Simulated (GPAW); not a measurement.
Set up this calculation in GPAW 26.7.0, as an ASE script.

```yaml
Task: relaxation of cell and atoms
Functional: PBEsol
Potentials_or_basis: PAW data sets generated in the run's folder for this functional
Cutoff: 600 eV
Basis: pw
k_mesh: 7 × 7 × 4
Occupations: fermi-dirac, width 0.05 eV
Spin: collinear spin, ferromagnetic start
Starting_moments: "[3.0, 0.0, 0.0] μB"
Maxiter: 150
Optimizer: BFGS
Fmax: 0.02 eV/Å
Max_steps: 60
Convergence: density=1e-05 forces=0.0001
```

The system is FeSi2 (Linzhiite).

```
CELL_PARAMETERS angstrom
2.68400 0.00000 0.00000
0.00000 2.68400 0.00000
0.00000 0.00000 5.12800
ATOMIC_POSITIONS crystal
Fe 0.00000 0.00000 0.00000
Si 0.50000 0.50000 0.73000
Si 0.50000 0.50000 0.27000
```

These files were run (other wordings do the same):

run.py

```python
from ase import Atoms
from ase.filters import FrechetCellFilter
from ase.io import write
from ase.optimize import BFGS
from gpaw import GPAW, PW, setup_paths

setup_paths.insert(0, '.')

atoms = Atoms(['Fe', 'Si', 'Si'],
              cell=[[2.684, 0.0, 0.0],
                    [0.0, 2.684, 0.0],
                    [0.0, 0.0, 5.128]],
              scaled_positions=[[0.0, 0.0, 0.0],
                                [0.5, 0.5, 0.73],
                                [0.5, 0.5, 0.27]],
              pbc=True)
atoms.set_initial_magnetic_moments([3.0, 0.0, 0.0])

calc = GPAW(mode=PW(600),
            xc='PBEsol',
            kpts={'size': (7, 7, 4), 'gamma': True},
            occupations={'name': 'fermi-dirac', 'width': 0.05},
            nbands=19,
            convergence={'density': 1e-05, 'forces': 0.0001},
            maxiter=150,
            txt='gpaw.txt')
atoms.calc = calc
opt = BFGS(FrechetCellFilter(atoms), trajectory='relax.traj', logfile='-')
done = opt.run(fmax=0.02, steps=60)
calc.write('gs.gpw')
write('result.traj', atoms)
print('Converged:', done)
print('Cell:', atoms.cell.cellpar().round(4))
print('Volume:', round(atoms.get_volume(), 4))
print(atoms.get_scaled_positions().round(5))
```

Potentials or basis: PAW data sets generated in the run's folder for this functional, pw.

Run with:

```bash
$ gpaw-setup -f PBEsol Fe Si
$ OMP_NUM_THREADS=1 python run.py
```

Results of the run:

| Quantity | Value |
| --- | --- |
| Relaxed volume | 12.34 Å³/atom |
| Relaxed cell | a = 2.691 Å, b = 2.691 Å, c = 5.111 Å, α = 90.00°, β = 90.00°, γ = 90.00° |
| Space group after relaxing (to 0.05 Å) | P4/mmm (No. 123) |
| Energy gained by relaxing | 2.0 meV/atom |
| Ionic steps | 5 |
| Pressure after relaxing | 0.1 GPa |
| Band gap on the k mesh | none (metal or under the smearing width) |
| Net moment | 0.13 μB per cell |
| Site moments | Fe +0.14; Si -0.00 μB |

Caveat: each step starts from the last one's moments, so a moment once lost doesn't come back; the real-space grid changes only in steps as the cell moves.

Wall time 3.8 min on 1 thread of Intel(R) Xeon(R) Processor @ 2.50GHz (Skylake/Cascade Lake), on a shared host, peak memory 0.29 GiB.
